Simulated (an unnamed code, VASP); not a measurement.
One calculation of LiTaO3, two programs

File INCAR:

```
PREC = Accurate
ENCUT = 600
EDIFF = 1E-6
ISMEAR = -1
SIGMA = 0.05
LREAL = False
LASPH = True
NELM = 100
ALGO = Fast
ISIF = 3
LWAVE = False
LCHARG = False
GGA = PS
IBRION = 2
NSW = 60
EDIFFG = -0.005
```

File KPOINTS:

```
Automatic mesh
0
Gamma
  5 5 5
```

The input POSCAR:

```
LiTaO3
1.0
    2.5770000000      1.4878316437      4.5943333333
   -2.5770000000      1.4878316437      4.5943333333
    0.0000000000     -2.9756632874      4.5943333333
Ta O Li
2 6 2
Direct
    0.4991000000      0.4991000000      0.4991000000
    0.9991000000      0.9991000000      0.9991000000
    0.1363000000      0.7735700000      0.3807300000
    0.7735700000      0.3807300000      0.1363000000
    0.3807300000      0.1363000000      0.7735700000
    0.8807300000      0.2735700000      0.6363000000
    0.6363000000      0.8807300000      0.2735700000
    0.2735700000      0.6363000000      0.8807300000
    0.2192000000      0.2192000000      0.2192000000
    0.7192000000      0.7192000000      0.7192000000
```

File input.yaml:

```yaml
crystal:
  lattice:
    - [2.577, 1.4878316437, 4.5943333333]
    - [-2.577, 1.4878316437, 4.5943333333]
    - [0.0, -2.9756632874, 4.5943333333]
  atoms:
    - { symbol: Ta, position: [0.4991, 0.4991, 0.4991] }
    - { symbol: Ta, position: [0.9991, 0.9991, 0.9991] }
    - { symbol: O, position: [0.1363, 0.77357, 0.38073] }
    - { symbol: O, position: [0.77357, 0.38073, 0.1363] }
    - { symbol: O, position: [0.38073, 0.1363, 0.77357] }
    - { symbol: O, position: [0.88073, 0.27357, 0.6363] }
    - { symbol: O, position: [0.6363, 0.88073, 0.27357] }
    - { symbol: O, position: [0.27357, 0.6363, 0.88073] }
    - { symbol: Li, position: [0.2192, 0.2192, 0.2192] }
    - { symbol: Li, position: [0.7192, 0.7192, 0.7192] }
hamiltonian:
  xc: pbesol
  pseudopotentials: { kind: paw }
kpoints:
  mp_grid: { grid: [5, 5, 5] }
scf:
  occupations: { method: fermi_dirac, width: 0.05 }
output:
  forces: true
  stress: true
  eigenvalues: true
relax:
  f_tol: 0.01
  max_steps: 40
  cell: { stress_tol: 0.05 }
```

Alike in both runs: task relaxation of cell and atoms; functional PBEsol; k mesh 5 × 5 × 5; occupations fermi-dirac, width 0.05 eV; no spin polarisation.

|  | VASP | unnamed code |
| --- | --- | --- |
| version | VASP 6.6.1 | unnamed code |
| potentials or method | VASP PAW PBE potentials, release 64 (Ta_pv, O, Li_sv) | unnamed-code PAW |
| plane-wave cutoff (eV) | 600 | 420 |
| valence electrons in the cell | 64 | 68 |

VASP gave:

| Property | Result |
| --- | --- |
| gap on the k mesh at the Fermi level, each at its own relaxed structure (eV) | 3.71 |
| relaxed volume (Å³/atom) | 10.51 |
| relaxed cell length with the largest relative difference (Å) | 5.467 |

Q: What did the unnamed code give for the same quantities?

A: gap on the k mesh at the Fermi level, each at its own relaxed structure (eV): 3.80; relaxed volume (Å³/atom): 10.50; relaxed cell length with the largest relative difference (Å): 5.466.

The two sets of potentials don't hold the same shells in valence.

Caveats: spin-orbit coupling is left out, which moves the levels of the heavy elements; the cutoff is under 1.25 times the usual one of these potentials, so pressure, stress and relaxed cells hold a basis-set (Pulay) error (VASP); the PAW data sets were made with another functional, which shifts forces and pressure a little (VASP); an odd mesh through Γ misses points on the zone boundary, where band edges often lie (VASP); odd divisions of the mesh miss points on the zone boundary, where band edges often lie, so the gap on the mesh can be too wide (unnamed code); the plane-wave basis is chosen anew once the cell has moved, so the energies of steps on either side of that aren't comparable (unnamed code); the pressure holds a Pulay correction of +0.7 GPa for the finite cutoff (unnamed code). PBEsol gaps usually lie below the measured ones, often by a third to a half.

Time and hardware:

- unnamed code: 20 s of wall time on 4 threads of an Arm Neoverse V2, started by `dft run input.yaml --threads 4 --pin off --max-ram 11264MiB --backend cpu --events-out ev --progress --plain --runs-dir out`.

Each time is that of a single run on a shared host, so it is rough. The unnamed code's time covers its whole relaxation, of 8 steps. The unnamed code was a development build. These times show the scale of the cost.
